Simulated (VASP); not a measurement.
# BaZrO3 (Pm-3m) in VASP: notebook

The runs below take BaZrO3 through single point, with PBEsol, r2SCAN.

Everything below comes from runs of VASP 6.6.1. Logs are shortened: lines on timing, memory, paths and dates and some standing lists are left out, and cuts for length are marked.

### Step 1. The crystal as given

Symmetry: Pm-3m, No. 221, cubic system. Conventional cell: a = 4.189 Å, b = 4.189 Å, c = 4.189 Å, α = 90.00°, β = 90.00°, γ = 90.00°. Around Ba (site symmetry m-3m) lie 12 O at 2.96 Å. Around Zr (site symmetry m-3m) lie 6 O at 2.09 Å. Around O (site symmetry 4/mmm) lie 2 Zr at 2.09 Å.

The cell is a database's computed one.

### Step 2. Single point, PBEsol

Contents of INCAR:

```
PREC = Accurate
ENCUT = 520
EDIFF = 1E-6
ISMEAR = 0
SIGMA = 0.5
LREAL = F
LASPH = T
NELM = 60
ALGO = Normal
ISIF = 2
LWAVE = F
LCHARG = T
GGA = PS
LELF = T
LVHAR = T
```

Contents of KPOINTS:

```
Automatic mesh
0
Gamma
  6 6 6
```

Contents of POSCAR:

```
BaZrO3
1.0
    4.1893600000      0.0000000000      0.0000000000
    0.0000000000      4.1893600000      0.0000000000
    0.0000000000      0.0000000000      4.1893600000
Ba Zr O
1 1 3
Direct
    0.0000000000      0.0000000000      0.0000000000
    0.5000000000      0.5000000000      0.5000000000
    0.5000000000      0.0000000000      0.5000000000
    0.5000000000      0.5000000000      0.0000000000
    0.0000000000      0.5000000000      0.5000000000
```

Potentials or basis: VASP PAW PBE potentials, release 64 (Ba_sv, Zr_sv, O).

Run with:

```sh
$ cat potpaw_PBE.64/Ba_sv/POTCAR potpaw_PBE.64/Zr_sv/POTCAR potpaw_PBE.64/O/POTCAR > POTCAR
$ mpirun -np 1 vasp_std > vasp.out
```

OUTCAR:

```text
PREC = Accurate
   ENCUT = 520
   EDIFF = 1E-6
   ISMEAR = 0
   LREAL = F
   LASPH = T
   NELM = 60
   ISIF = 2
   GGA = PS

 ion  position               nearest neighbor table
   1  0.000  0.000  0.000-   3 2.96   4 2.96   5 2.96   3 2.96   5 2.96   4 2.96   5 2.96   5 2.96
                             3 2.96   4 2.96   3 2.96   4 2.96   2 3.63   2 3.63   2 3.63   2 3.63
   2  0.500  0.500  0.500-   3 2.09   4 2.09   5 2.09   4 2.09   3 2.09   5 2.09   1 3.63   1 3.63
                             1 3.63   1 3.63   1 3.63   1 3.63   1 3.63   1 3.63
   3  0.500  0.000  0.500-   2 2.09   2 2.09   1 2.96   1 2.96   1 2.96   1 2.96
   4  0.500  0.500  0.000-   2 2.09   2 2.09   1 2.96   1 2.96   1 2.96   1 2.96
   5  0.000  0.500  0.500-   2 2.09   2 2.09   1 2.96   1 2.96   1 2.96   1 2.96

  LATTYP: Found a simple cubic cell.
 ALAT       =     4.1893600000

  Lattice vectors:

 A1 = (   4.1893600000,   0.0000000000,   0.0000000000)
 A2 = (   0.0000000000,   4.1893600000,   0.0000000000)
 A3 = (   0.0000000000,   0.0000000000,   4.1893600000)

Analysis of symmetry for initial positions (statically):
=====================================================================
 Subroutine PRICEL returns:
 Original cell was already a primitive cell.

 Routine SETGRP: Setting up the symmetry group for a
 simple cubic supercell.

 Subroutine GETGRP returns: Found 48 space group operations
 (whereof 48 operations were pure point group operations)
 out of a pool of 48 trial point group operations.

The static configuration has the point symmetry O_h .

Analysis of symmetry for dynamics (positions and initial velocities):
=====================================================================
 Subroutine PRICEL returns:
 Original cell was already a primitive cell.

 Routine SETGRP: Setting up the symmetry group for a
 simple cubic supercell.

 Subroutine GETGRP returns: Found 48 space group operations
 (whereof 48 operations were pure point group operations)
 out of a pool of 48 trial point group operations.

The dynamic configuration has the point symmetry O_h .

 Subroutine INISYM returns: Found 48 space group operations
 (whereof 48 operations are pure point group operations),
 and found     1 'primitive' translations

----------------------------------------------------------------------------------------

                                     Primitive cell

[... 92 lines left out ...]
   LREAL  =      F    real-space projection
   EDIFFG = 0.1E-04   stopping-criterion for IOM
   NSW    =      0    number of steps for IOM
   IBRION =     -1    ionic relax: 0-MD 1-quasi-New 2-CG
   NFREE  =      0    steps in history (QN), initial steepest desc. (CG)
   ISIF   =      2    stress and relaxation
   ISYM   =      2    0-nonsym 1-usesym 2-fastsym
   POTIM  = 0.5000    time-step for ionic-motion
   TEBEG  =    0.0;   TEEND  =   0.0 temperature during run
   PSTRESS=    0.0 pullay stress
   NELECT =      40.0000    total number of electrons
   NUPDOWN=      -1.0000    fix difference up-down
   EMIN   =  10.00;   EMAX   =-10.00  energy-range for DOS
   EFERMI =   0.00;   METHOD = LEGACY
   ISMEAR =     0;   SIGMA  =   0.50  broadening in eV -4-tet -1-fermi 0-gaus
   EFERMI_NEDOS =   21; number of points for ismear=-14 and -15
   IALGO  =     38    algorithm
   IMIX   =      4    mixing-type and parameters
     AMIX     =   0.40;   BMIX     =  1.00
     AMIX_MAG =   1.60;   BMIX_MAG =  1.00
  volume/ion in A,a.u.               =      14.71        99.24
  Fermi-wavevector in a.u.,A,eV,Ry     =   1.336433  2.525492 24.300724  1.786053
  Thomas-Fermi vector in A             =   2.465060
   LORBIT       =      0    0 simple, 1 ext, 2 COOP (PROOUT), +10 PAW based schemes
   GGA     = PS    functional components
   LHFCALC =     F    Hartree Fock is set to
   AEXX    =    0.0000 exact exchange contribution
   IVDW    =     0    specifies the selected vdW correction
   LEPSILON=     F    determine dielectric tensor
   LRPA    =     F    only Hartree local field effects (RPA)
 non-spin polarized calculation
 Gauss-broadening in eV      SIGMA  =   0.50
  energy-cutoff  :      520.00
  volume of cell :       73.53
 maximum number of plane-waves:      2008
 NGX is ok and might be reduce to    32
   NGX = 15   NGY = 15   NGZ = 15

 number of electron      40.0000001 magnetization

 Free energy of the ion-electron system (eV)
  ---------------------------------------------------
  ext. energy  EPLUGINS =         0.00000000
  ---------------------------------------------------
  free energy    TOTEN  =       -43.62299764 eV

  energy without entropy =      -43.62299624  energy(sigma->0) =      -43.62299694

 E-fermi :   5.2424     XC(G=0): -11.0290

 val. band max:        3.6443928630   @ k =   0.5000   0.5000   0.5000
 cond. band min:       6.7541025496   @ k =   0.0000   0.0000   0.0000
 fundamental gap:      3.1097096866
 Fermi energy:         5.2423553820

 k-point     1 :       0.0000    0.0000    0.0000
  band No.  band energies     occupation
      1     -43.2217      2.00000
      2     -21.5919      2.00000
      3     -21.4336      2.00000
      4     -21.4336      2.00000
      5     -21.4336      2.00000
      6     -12.6475      2.00000
[... 529 lines left out ...]
     23       9.5524      0.00000
     24      10.6532      0.00000

------------------------ aborting loop because EDIFF is reached ----------------------------------------

  FORCE on cell =-STRESS in cart. coord.  units (eV):
  Direction    XX          YY          ZZ          XY          YZ          ZX
  --------------------------------------------------------------------------------------
  -------------------------------------------------------------------------------------
  Total        0.0597056      0.0597056      0.0597056     -0.0000000     -0.0000000      0.0000000
  in kB        1.3010150      1.3010150      1.3010150     -0.0000000     -0.0000000      0.0000000
  external PRESSURE =       1.3010150 kB  Pullay stress =       0.0000000 kB

 VOLUME and BASIS-vectors are now :
 -----------------------------------------------------------------------------
  energy-cutoff  :      520.00
  volume of cell :       73.53
      direct lattice vectors                 reciprocal lattice vectors
     4.189360000  0.000000000  0.000000000     0.238699945  0.000000000  0.000000000
     0.000000000  4.189360000  0.000000000     0.000000000  0.238699945  0.000000000
     0.000000000  0.000000000  4.189360000     0.000000000  0.000000000  0.238699945

 POSITION                                       TOTAL-FORCE (eV/Angst)
 -----------------------------------------------------------------------------------
      0.00000      0.00000      0.00000         0.000000      0.000000      0.000000
      2.09468      2.09468      2.09468         0.000000      0.000000      0.000000
      2.09468      0.00000      2.09468         0.000000      0.000000      0.000000
      2.09468      2.09468      0.00000         0.000000      0.000000      0.000000
      0.00000      2.09468      2.09468         0.000000      0.000000      0.000000
 -----------------------------------------------------------------------------------
    total drift:                                0.000000     -0.000000     -0.000000

  FREE ENERGIE OF THE ION-ELECTRON SYSTEM (eV)
  ---------------------------------------------------
  free  energy   TOTEN  =       -43.6229976374 eV

  energy  without entropy=      -43.6229962367  energy(sigma->0) =      -43.62299694
```

stdout:

```text
POSCAR found type information on POSCAR BaZrO
 POSCAR found :  3 types and       5 ions
 scaLAPACK will be used
 -----------------------------------------------------------------------------
|                                                                             |
|                                                                             |
|     You enforced a specific xc type in the INCAR file but a different       |
|     I HOPE YOU KNOW WHAT YOU ARE DOING!                                     |
|                                                                             |
 -----------------------------------------------------------------------------

 LDA part: xc-table for (Slater+PW92), standard interpolation
 POSCAR, INCAR and KPOINTS ok, starting setup
 FFT: planning ... GRIDC
 FFT: planning ... GRID_SOFT
 FFT: planning ... GRID
 WAVECAR not read
 entering main loop
```

Wall time 28 s (1 thread of AMD EPYC 9R14 (Zen 4), shared host); peak memory 0.17 GiB.

Results:

| Property | Result |
| --- | --- |
| Free energy | -43.6230 eV |
| Pressure | 0.1 GPa |
| Band gap on the k mesh | 3.11 eV, indirect (least direct gap 3.33 eV) |

Caveat: the PAW data sets were made with another functional, which shifts forces and pressure a little; spin-orbit coupling is left out, which moves the levels of the heavy elements. A k mesh can miss the band edges.

(Part 1 of 2 ends here.)
